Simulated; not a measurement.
NbH (I4/mmm), DFT, PBE, PAW with the program's default frozen-core files, scalar-relativistic.

Command: `dft run input.yaml --threads 1 --pin off --max-ram 3072MiB --backend cpu --events-out ev --progress --plain --runs-dir out`

```yaml
crystal:
  lattice:
    - [-1.606964, 1.606964, 1.984301]
    - [1.606964, -1.606964, 1.984301]
    - [1.606964, 1.606964, -1.984301]
  atoms:
    - { symbol: Nb, position: [0.0, 0.0, 0.0], spin: 0.37 }
    - { symbol: H, position: [0.5, 0.5, 0.0] }
magnetization:
  spin_polarized: true
  initial_magnetization: 0.37
  spin_locking: { lock_magnetization: hard }
kpoints:
  mp_grid: { grid: [14, 14, 14] }
scf:
  occupations: { method: fixed }
  max_iter: 60
  lower_state_search: "off"
hamiltonian:
  xc: pbe
  pseudopotentials: { kind: paw }
output:
  forces: true
  stress: true
  eigenvalues: true
```

Q: How does this run end?

A: The program refused the input. Fixed occupations need whole electron counts in each spin channel, which a fractional held moment doesn't give.
```
Error: inconsistent input (scf.occupations.method, magnetization.initial_magnetization): a σ = 0 step fill (method: fixed, or a smearing width below the step floor) with lock_magnetization: hard fills the spin channels independently at N_up = (N_el + M)/2 = 7.185 and N_down = (N_el − M)/2 = 6.815 (N_el = 14, M = 0.37) — both must be integers for a σ = 0 step fill; set magnetization.initial_magnetization to an even integer, or use a smearing method with a finite width, such as fermi_dirac
```

The run behind this (2 atoms in its input) lasted 0.05 s of wall time on one thread of Arm Neoverse V2, with a peak memory of 0.069 GiB. The host was shared, and the program was a development build.
